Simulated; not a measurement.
**YCuW2O8, one structure, two calculations**

Cell: a refined structure from the COD whose atoms were relaxed with PBE, the cell held.

```cif
data_YCuW2O8
_symmetry_space_group_name_H-M 'P2/c'
_symmetry_Int_Tables_number 13
_cell_length_a 5.0224
_cell_length_b 5.8214
_cell_length_c 10.8990
_cell_angle_alpha 90.000
_cell_angle_beta 113.129
_cell_angle_gamma 90.000
loop_
_atom_site_label
_atom_site_type_symbol
_atom_site_symmetry_multiplicity
_atom_site_Wyckoff_symbol
_atom_site_fract_x
_atom_site_fract_y
_atom_site_fract_z
Y Y 2 e 0.0000 0.6950 0.2500
Cu Cu 2 f 0.5000 0.2863 0.2500
W W 4 g 0.7650 0.1781 0.0162
O9 O 4 g 0.7898 0.3742 0.8933
O13 O 4 g 0.3531 0.8846 0.4074
O17 O 4 g 0.8526 0.9183 0.8849
O21 O 4 g 0.2725 0.3684 0.3604
```

One atom of each set is listed.

First run. Level of theory: DFT, PBE, plane waves and PAW, scalar-relativistic, 420 eV cutoff, Γ-centred 5×4×2 k-points, Fermi–Dirac smearing 0.02 eV.

```
site  V_zz (10²¹ V/m²)     η
   Y              7.39  0.79
  Cu              1.56  0.92
   W              20.2  1.00
  O9             -1.93  0.03
 O13              2.95  0.82
 O17              3.19  0.91
 O21              2.70  0.86
```

Second run. The same atoms and settings, except that spin–orbit coupling is included (fully relativistic PAW files).

Question: What does the second run give?

Answer: 

```json
{"site": "Y", "V_zz": "7.40", "η": "0.79", "change of V_zz": "+0.01"}
{"site": "Cu", "V_zz": "1.52", "η": "0.93", "change of V_zz": "-0.04"}
{"site": "W", "V_zz": "-20.3", "η": "1.00", "change of V_zz": "–"}
{"site": "O9", "V_zz": "-1.93", "η": "0.06", "change of V_zz": "0.00"}
{"site": "O13", "V_zz": "2.99", "η": "0.82", "change of V_zz": "+0.04"}
{"site": "O17", "V_zz": "3.20", "η": "0.91", "change of V_zz": "+0.01"}
{"site": "O21", "V_zz": "2.70", "η": "0.87", "change of V_zz": "0.00"}
```

The largest change of V_zz along a kept axis is on O13, from 2.95 to 2.99. The whole tensor moves most on W, by 0.22 along its most changed direction. In per cent, |V_zz| changes by 0 on Y, -2 on Cu, 0 to +1 on O (all sites that start above 0.5, bar those whose gradient vanishes or changes sign or whose main axis turns by over 40°). On W the largest principal value lies along another axis in the second run, so the two V_zz can't be compared directly.

Run times: of two timed runs behind this (inputs of 24 atoms), the shorter needed 5 min of wall time and the longer 14 min, on one thread of Arm Neoverse V2. Launch command: `dft run input.yaml --threads 1 --pin off --max-ram 3072MiB --backend cpu --events-out ev --progress --plain --runs-dir out`. The hosts were shared, and the program was a development build.
